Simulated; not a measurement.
# BaO2 (I4/mmm): elastic constants with PBE

Aim: the elastic constants of BaO2 with PBE.

Program: an electronic-structure code. These are calculated values, not measurements. Logs are shortened: lines on timing, memory, paths and dates and some standing lists are left out, and cuts for length are marked.

### Step 1. The structure

It takes space group I4/mmm (No. 139, tetragonal). Conventional cell: a = 3.802 Å, b = 3.802 Å, c = 6.779 Å, α = 90.00°, β = 90.00°, γ = 90.00°. Ba (site symmetry 4/mmm) is surrounded by 10 O at 2.65 to 2.79 Å. O (site symmetry 4mm) is surrounded by 1 O at 1.48 Å.

### Step 2. Elastic constants, PBE

input.yaml

```yaml
crystal:
  lattice:
    - [-1.9008, 1.9008, 3.3893]
    - [1.9008, -1.9008, 3.3893]
    - [1.9008, 1.9008, -3.3893]
  atoms:
    - { symbol: Ba, position: [0.0, 0.0, 0.0] }
    - { symbol: O, position: [0.6093, 0.6093, 0.0] }
    - { symbol: O, position: [0.3907, 0.3907, 0.0] }
hamiltonian:
  xc: pbe
  pseudopotentials: { kind: paw }
kpoints:
  mp_grid: { grid: [7, 7, 7] }
scf:
  occupations: { method: fixed }
output:
  forces: true
  stress: true
elastic:
  mode: relaxed_ion
  stencil: two_point
```

Potentials or basis: built-in PAW.

Launch:

```
> dft run input.yaml --threads 2 --pin off --max-ram 5632MiB --backend cpu --events-out ev --progress --plain --runs-dir out
```

The program printed:

```text
Warning: RAYON_NUM_THREADS=2 ignored (pool sized by the plan → 2); use --threads N
Engine: dft, x86_64-unknown-linux-gnu
Pseudopotentials: kind: paw
Pseudopotential: Ba, paw, valence charge 10, recommended cutoff 420 eV (normal), Ba.paw
Pseudopotential: O, paw, valence charge 6, recommended cutoff 420 eV (normal), O.paw
Functional definition: PBE
  parameter kappa = 0.804
  parameter beta = 0.06672455060314922
  exchange = pbe_x(kappa = kappa, mu = beta*pi^2/3)
  correlation = pbe_c(beta = beta)
Crystal: 3 atoms, lattice volume = 48.983 Å³
Basis set: ecut = 420 eV, 959 PW (Γ), exchange–correlation on 60×60×60 points (8 copies of the dense FFT grid, shifted against one another)
Bands: 15, of which v1, the nominal top of the filled ones, is band 11 counted from 1 (10 counted from 0)
Symmetry: 16 space group operations
Space group: I4/mmm (ITA 139), of the structure as read, at distance tolerance 3.7e-5 Å
k-points: 40 of 343
Non-local potential: Ba, projectors of the file, l = 0: 3, l = 1: 2, l = 2: 2, l = 3: 2
Non-local potential: O, projectors of the file, l = 0: 2, l = 1: 2, l = 2: 1
PAW form: soft (Blöchl's): semilocal exchange-correlation on the pseudo side does not see the compensation charge
PAW one-centre angular grid: Ba, 194 points (default); XC on 64 Gauss nodes
PAW one-centre angular grid: O, 110 points (default); XC on 64 Gauss nodes
Initial density: superposition of atomic densities (neutral atoms: chi_scale 0, normalization atom), corrected by the library's trained network
Initial wavefunctions: pseudopotential atomic-orbital guess
Functional: x = pbe(κ = 0.804, μ = 0.2195149727645171), c = pbe(β = 0.06672455060314922)
SCF iter   1: F=—  HF=-7085.103700 eV  |F-HF|=—  |Δ(HF+E_count)|=         —  Δρ=2.64e-3  dr2=1.86e-3  ethr=1.77e-3  ⟨swp⟩=4.3  Hψ=3193  notcnv=0  defer=63
preconditioner: auto → none  [insulator: Δε(μ)=2.322 eV  Ē_g=13.996 eV  n_scr=14 (ndim 8)  ℏωp=23.7 eV  f_vac=0.009  ε∞_Penn≈3.9]
SCF iter   2: F=—  HF=-7085.104859 eV  |F-HF|=—  |Δ(HF+E_count)|=   1.16e-3  Δρ=1.35e-3  dr2=5.27e-4  ethr=8.44e-6  ⟨swp⟩=3.1  Hψ=1368  notcnv=0  defer=80
SCF iter   3: F=—  HF=-7085.105703 eV  |F-HF|=—  |Δ(HF+E_count)|=   8.44e-4  Δρ=1.52e-3  dr2=1.09e-3  ethr=2.40e-6  ⟨swp⟩=3.0  Hψ=1172  notcnv=0  defer=80
SCF iter   4: F=—  HF=-7085.105403 eV  |F-HF|=—  |Δ(HF+E_count)|=   3.00e-4  Δρ=3.56e-4  dr2=4.36e-5  ethr=2.40e-6  ⟨swp⟩=2.7  Hψ=915  notcnv=0  defer=80
SCF iter   5: F=—  HF=-7085.105386 eV  |F-HF|=—  |Δ(HF+E_count)|=   1.67e-5  Δρ=1.32e-4  dr2=9.98e-6  ethr=1.98e-7  ⟨swp⟩=2.0  Hψ=1039  notcnv=0  defer=65
SCF iter   6: F=—  HF=-7085.105385 eV  |F-HF|=—  |Δ(HF+E_count)|=   1.60e-6  Δρ=5.19e-5  dr2=1.66e-6  ethr=4.54e-8  ⟨swp⟩=2.3  Hψ=803  notcnv=0  defer=34
SCF iter   7: F=—  HF=-7085.105385 eV  |F-HF|=—  |Δ(HF+E_count)|=   4.87e-7  Δρ=1.95e-5  dr2=2.25e-7  ethr=7.52e-9  ⟨swp⟩=2.3  Hψ=777  notcnv=0  defer=20
SCF iter   8: F=—  HF=-7085.105385 eV  |F-HF|=—  |Δ(HF+E_count)|=   5.07e-8  Δρ=2.56e-6  dr2=3.98e-9  ethr=1.02e-9  ⟨swp⟩=2.0  Hψ=796  notcnv=0  defer=20
SCF iter   9: F=—  HF=-7085.105385 eV  |F-HF|=—  |Δ(HF+E_count)|=  7.64e-10  Δρ=5.57e-7  dr2=1.78e-10  ethr=1.81e-11  ⟨swp⟩=2.3  Hψ=880  notcnv=0  defer=20
SCF iter  10: F=-7085.105385 eV  HF=-7085.105385 eV  |F-HF|=1.82e-12  |Δ(HF+E_count)|=  4.00e-11  Δρ=1.32e-8  dr2=7.35e-14  ethr=1.00e-12  ⟨swp⟩=7.0  Hψ=4397  notcnv=0
SCF 1 converged in 10 iterations: F = -7085.105385 eV  dr2 = 7.35e-14
relax step   1: F+E_penalty+E_count = -7085.10538533 eV  Δ(F+E_penalty+E_count) = +0.000e0 eV  max|allowed force component| = 7.210e-2 eV/Å  Δτ_max = 0.0000 Å  (10 SCF iters, accepted)
Initial density: handed on by an earlier stage of this run
Initial wavefunctions: pseudopotential atomic-orbital guess (no wavefunctions were taken with the density)
iter 1 solved again at ethr=9.19e-6 eV; its pass at ethr=3.10e-3 eV (dr2=2.02e-3 eV) is discarded
SCF iter   1: F=—  HF=-7085.106470 eV  |F-HF|=—  |Δ(HF+E_count)|=         —  Δρ=2.46e-3  dr2=2.45e-3  ethr=9.19e-6  ⟨swp⟩=2.4  Hψ=4208  notcnv=0  defer=80
preconditioner: auto → none  [insulator: Δε(μ)=2.336 eV  Ē_g=13.988 eV  n_scr=14 (ndim 8)  ℏωp=23.7 eV  f_vac=0.003  ε∞_Penn≈3.9]
SCF iter   2: F=—  HF=-7085.105553 eV  |F-HF|=—  |Δ(HF+E_count)|=   9.17e-4  Δρ=7.95e-4  dr2=2.52e-4  ethr=9.19e-6  ⟨swp⟩=3.0  Hψ=1017  notcnv=0  defer=80
SCF iter   3: F=—  HF=-7085.105495 eV  |F-HF|=—  |Δ(HF+E_count)|=   5.76e-5  Δρ=2.73e-4  dr2=3.24e-5  ethr=1.14e-6  ⟨swp⟩=2.3  Hψ=1023  notcnv=0  defer=79
SCF iter   4: F=—  HF=-7085.105466 eV  |F-HF|=—  |Δ(HF+E_count)|=   2.93e-5  Δρ=1.00e-4  dr2=3.88e-6  ethr=1.47e-7  ⟨swp⟩=2.1  Hψ=754  notcnv=0  defer=51
SCF iter   5: F=—  HF=-7085.105466 eV  |F-HF|=—  |Δ(HF+E_count)|=   4.45e-7  Δρ=1.95e-5  dr2=1.19e-7  ethr=1.76e-8  ⟨swp⟩=2.0  Hψ=803  notcnv=0  defer=32
SCF iter   6: F=—  HF=-7085.105465 eV  |F-HF|=—  |Δ(HF+E_count)|=   5.37e-7  Δρ=2.50e-6  dr2=1.72e-9  ethr=5.42e-10  ⟨swp⟩=2.0  Hψ=1001  notcnv=0  defer=15
SCF iter   7: F=—  HF=-7085.105465 eV  |F-HF|=—  |Δ(HF+E_count)|=  4.49e-10  Δρ=2.17e-7  dr2=1.60e-11  ethr=7.83e-12  ⟨swp⟩=2.0  Hψ=958  notcnv=0  defer=15
SCF iter   8: F=—  HF=-7085.105465 eV  |F-HF|=—  |Δ(HF+E_count)|=  4.55e-12  Δρ=2.37e-8  dr2=1.46e-13  ethr=7.25e-14 (applied; sched 1.00e-12)  ⟨swp⟩=2.1  Hψ=979  notcnv=0  defer=15
SCF iter   9: F=-7085.105465 eV  HF=-7085.105465 eV  |F-HF|=0.00e0  |Δ(HF+E_count)|=    0.00e0  Δρ=3.34e-9  dr2=4.65e-15  ethr=1.00e-12  ⟨swp⟩=4.5  Hψ=2121  notcnv=0
SCF 2 converged in 9 iterations: F = -7085.105465 eV  dr2 = 4.65e-15
relax step   2: F+E_penalty+E_count = -7085.10546509 eV  Δ(F+E_penalty+E_count) = -7.975e-5 eV  max|allowed force component| = 3.758e-2 eV/Å  Δτ_max = 0.0007 Å  (9 SCF iters, accepted)
Initial wavefunctions: those handed on with the density
iter 1 solved again at ethr=6.37e-8 eV; its pass at ethr=3.10e-3 eV (dr2=1.40e-5 eV) is discarded
[... 396 lines left out ...]
SCF converged after 10 iterations
Free energy (F): -7085.105495 eV
Harris-Foulkes:  -7085.105495 eV  (|F-HF|=0.00e0)
Internal energy: -7085.105495 eV  (E = F + TS)
E sigma→0 (E₀):  -7085.105495 eV
Fermi energy:    8.746771 eV
--- Per-component energies (eV) ---
  E_band       = -25.983194
  E_kinetic    = 519.095160
  E_local      = -954.193485  (includes V_loc(G=0)·N_el)
  E_nonlocal   = 153.471852
  E_hartree    = 343.648251
  E_xc         = -317.223542
  E_vxc        = -325.972953  (∫ρ·V_xc dr)
  E_paw        = -5540.732025  (= ΣΔE_a)
  E_vpaw       = -105.685077  (= ΣTr[D̂ρ^β])
  E_aug_tail   = 0.004806  (compensation charges beyond the density's cutoff)
  E_ewald      = -1289.176513
  E_smearing   = -0.000000  (= −TS)
  E_closure    = 0.000000  (closes the sum)
  Σ components = -7085.105495   (vs F -7085.105495, Δ=0.00e0)
--- Forces (eV/Å), atoms counted from 1 ---
  atom   1  Ba     0.00000000     0.00000000     0.00000000
  atom   2  O      0.00000000    -0.00000000     0.00000011
  atom   3  O      0.00000000    -0.00000000    -0.00000011
  max |Σ_I F_I| component: 3.47e-18 eV/Å
--- Stress (GPa, compression-positive) ---
        2.530058       0.000000       0.000000
        0.000000       2.530058      -0.000000
        0.000000      -0.000000       3.430630
  P = ⅓ Tr σ = 2.8302 GPa (28.302 kbar)
--- Band table (eV; the first three rows and the last of 40) ---
  k-point 0: bands = ["-17.3901", "-11.8265", "-5.6055", "-2.0944", "-2.0863", "-2.0863", "2.5016", "5.2810", "5.2810", "7.6186", "7.6186", "12.2226", "13.5607", "13.8828", "16.1765"]
  k-point 1: bands = ["-17.3072", "-11.9386", "-5.6700", "-2.2749", "-2.0816", "-1.9757", "2.5982", "4.5598", "5.3255", "7.3832", "7.9984", "13.0841", "13.8218", "14.4703", "15.6609"]
  k-point 2: bands = ["-17.1326", "-12.0867", "-5.8402", "-2.6690", "-2.4046", "-1.9600", "2.8425", "4.4348", "5.4802", "6.9075", "8.5489", "13.6901", "15.2509", "15.3221", "15.4451"]
  k-point 39: bands = ["-17.1664", "-12.0102", "-6.6950", "-2.3821", "-2.2907", "-1.4322", "3.4302", "5.0714", "5.1112", "8.7322", "8.7468", "11.5252", "13.1363", "15.3323", "15.7580"]
--- Elastic constants: 4 strain directions × 2 members + reference (group order 16) ---
  dense FFT box of the reference and of every strained cell: 30×30×30
  strains applied: 11, 33, 23, 12; error gains: componentwise 1.00 (the most a stress slope's error grows in a printed constant), spectral 1.41 (1 for all six strains in a standard setting)
  reference relaxed by the batch: 5 steps; max|allowed force component| 7.21e-2 eV/Å at the deck's positions, 3.30e-7 at the last accepted step, 1.13e-7 by the solve of record
  largest displacement 1.5e-3 Å; the constants are those of the deck's cell at these positions:
  atoms:
    - { symbol: Ba, position: [-5.373147365523106e-21, -5.3731473655230925e-21, 1.3885609475201546e-35] }
    - { symbol: O, position: [0.6095250629829108, 0.6095250629829108, -5.1617526909003374e-36] }
    - { symbol: O, position: [0.3904749370170892, 0.3904749370170892, -8.723856784301207e-36] }
  C = ∂σ_k/∂η_j (tension-positive GPa; Voigt order 11 22 33 23 13 12):
       138.025     70.553     40.562     -0.000      0.000      0.000
        70.553    138.025     40.562      0.000      0.000      0.000
        41.298     41.298    155.228     -0.000      0.000      0.000
         0.000      0.000      0.000     29.868      0.000      0.000
        -0.000     -0.000      0.000      0.000     29.868     -0.000
         0.000      0.000     -0.000      0.000      0.000     50.458
  reference stress σ⁰ (GPa):     -2.530     -2.530     -3.431      0.000     -0.000     -0.000
  C* (energy form; C + prestress term) asymmetry max|C*_kj − C*_jk| = 1.644e-1 GPa — a small one proves nothing (zero by symmetry where the batch's group is 432, −43m or m−3m); a large one is finite-difference/SCF noise where every solve meets its electron count
  moduli (Voigt/Reuss/Hill, GPa): K = 81.79/81.69/81.74   G = 40.63/37.50/39.07   E = 101.09   ν = 0.294
  mechanically stable: yes (min eigenvalue of sym C = 29.87 GPa)
  the stresses are not corrected for the forces that the relaxations left standing (`elastic.f_tol`)
  strain η (Voigt 11):  stress-route row diagonal C_11 = 138.02 GPa, energy-path curvature d²(F+E_count+ΔE)/dδ²/Ω₀ = 139.01 GPa
         δ    σ_11 (GPa)             F (eV)   n_scf  n_hpsi   n_pw
    -2.000e-3      -2.8063       -7085.1038175       9   18629    969   relax 2 steps, max|allowed force component| 1.74e-6 eV/Å
     2.000e-3      -2.2542       -7085.1069194       9   18643    971   relax 3 steps, max|allowed force component| 5.06e-7 eV/Å
  strain η (Voigt 33):  stress-route row diagonal C_33 = 155.23 GPa, energy-path curvature d²(F+E_count+ΔE)/dδ²/Ω₀ = 156.06 GPa
         δ    σ_33 (GPa)             F (eV)   n_scf  n_hpsi   n_pw
    -2.000e-3      -3.7453       -7085.1032893       9   11642    969   relax 5 steps, max|allowed force component| 7.05e-7 eV/Å
     2.000e-3      -3.1244       -7085.1075378       9   11624    983   relax 4 steps, max|allowed force component| 8.50e-7 eV/Å
  strain η (Voigt 23):  stress-route row diagonal C_44 = 29.87 GPa, energy-path curvature d²(F+E_count+ΔE)/dδ²/Ω₀ = 31.91 GPa
         δ    σ_23 (GPa)             F (eV)   n_scf  n_hpsi   n_pw
    -2.000e-3      -0.0597       -7085.1054951       9   29100    970   relax 3 steps, max|allowed force component| 2.21e-5 eV/Å
     2.000e-3       0.0597       -7085.1054951       9   29090    970   relax 3 steps, max|allowed force component| 2.21e-5 eV/Å
  strain η (Voigt 12):  stress-route row diagonal C_66 = 50.46 GPa, energy-path curvature d²(F+E_count+ΔE)/dδ²/Ω₀ = 52.19 GPa
         δ    σ_12 (GPa)             F (eV)   n_scf  n_hpsi   n_pw
    -2.000e-3      -0.1009       -7085.1054191       9   18681    970   relax 2 steps, max|allowed force component| 4.83e-5 eV/Å
     2.000e-3       0.1009       -7085.1054191       9   18666    970   relax 2 steps, max|allowed force component| 4.83e-5 eV/Å
```

It took 2.9 min on 2 threads of Intel Xeon at 2.50GHz (Skylake/Cascade Lake), shared host; peak memory 0.42 GiB.

What came out:

```yaml
Free_energy: -7085.1055 eV
Pressure: 2.8 GPa
Band_gap_on_the_k_mesh: 2.35 eV, indirect (least direct gap 2.37 eV)
Voigt_bulk_modulus: 82 GPa
```

Elastic tensor in Voigt notation (GPa, in the Cartesian axes of the cell as first typed):
```
138  71  41   0   0   0
 71 138  41   0   0   0
 41  41 155   0   0   0
  0   0   0  30   0   0
  0   0   0   0  30   0
  0   0   0   0   0  50
```

Caveat: odd divisions of the mesh miss points on the zone boundary, where band edges often lie, so the gap on the mesh can be too wide; the pressure holds a Pulay correction of +0.5 GPa for the finite cutoff; spin-orbit coupling is left out, which moves the levels of the heavy elements. A k mesh can miss the band edges.
